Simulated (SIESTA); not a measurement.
**Fe2O3 (Hematite) under changes of volume**

One of the cells (10.091 Å³/atom); the others are scaled copies at fixed shape and fractional positions:

```xyz
10
Lattice="2.5190 1.4543 4.5907 -2.5190 1.4543 4.5907 0.0000 -2.9087 4.5907" Properties=species:S:1:pos:R:3 pbc="T T T"
Fe    0.0000    0.0000    4.8932
Fe    0.0000    0.0000    1.9928
Fe    0.0000    0.0000    8.8788
Fe    0.0000    0.0000   11.7792
O     0.7706   -1.5740    8.0337
O    -1.7484    0.1197    8.0337
O     0.9779    1.4543    8.0337
O    -0.7706    1.5740    5.7383
O     1.7484   -0.1197    5.7383
O    -0.9779   -1.4543    5.7383
```

```yaml
Program: SIESTA 5.4.2
Functional: PBE
Potentials_or_basis: PseudoDojo 0.4 standard (PBE files)
Basis: DZ (energy shift 0.005 Ry)
Grid_cutoff: 800 Ry
Energy_shift: 0.005 Ry
k_mesh: 5 × 5 × 5
Occupations: fermi-dirac, width 0.05 eV
Spin: collinear spin, ferromagnetic start
Starting_moments: "[3.0, 3.0, 3.0, 3.0, 0.0, 0.0, 0.0, 0.0, 0.0, 0.0] μB"
```

```csv
volume (Å³/atom),energy over the lowest point (meV/atom),pressure (GPa),moment (μB per cell),largest force (eV/Å)
9.485,?,?,?,?
9.687,1.49,1.7,13.76,0.997
9.889,0.00,-0.4,14.82,0.873
10.091,2.08,-3.1,15.53,0.753
10.293,7.66,-5.8,16.14,0.636
10.494,16.85,-8.4,16.70,0.517
10.696,28.95,-10.5,17.28,0.407
```

**Question.** What does the run at 9.485 Å³/atom give?

**Answer.** Energy over the lowest point 3.68 meV/atom; pressure 2.2 GPa; moment 11.98 μB per cell; largest force 1.183 eV/Å.

Worked out: A Birch-Murnaghan fit of order 3 (a polynomial in V^(-2/3)) to the other rows has its minimum at 9.87 Å³/atom with B0 = V·E''(V) = 144 GPa (rough, since the energies scatter) at fixed shape and positions, which overstates the stiffness. It gives 6.91 meV/atom at 9.485 Å³/atom, against the run's 3.68, and -dE/dV = 5.9 GPa, against 2.2. A parabola through the other rows of the moment, of slope 5.23 μB per Å³/atom there, extrapolates to 12.82 μB, against the run's 11.98.

Energies are extrapolated to zero smearing.

Caveats: the basis has no polarisation orbitals; semicore shells carry a single zeta, which can move pressures by several GPa and volumes by a few percent; the basis of atomic orbitals isn't converged, which shifts pressures, moduli and gaps; only a ferromagnetic start was run, and an antiferromagnetic order may lie lower in energy; forces of over 1 eV/Å show positions far from the minimum, so gaps and moduli don't describe the material at rest (some runs).

Time and hardware: 7 timed runs behind this (PBE single point; inputs of 10 atoms) took 66 s to 1.9 min of wall time each (median 78 s), on one thread of Arm Neoverse V2. Launch command of the longest: `siesta < Fe2O3.fdf > Fe2O3.out 2>&1`. The hosts were shared with other jobs, which can slow a run.
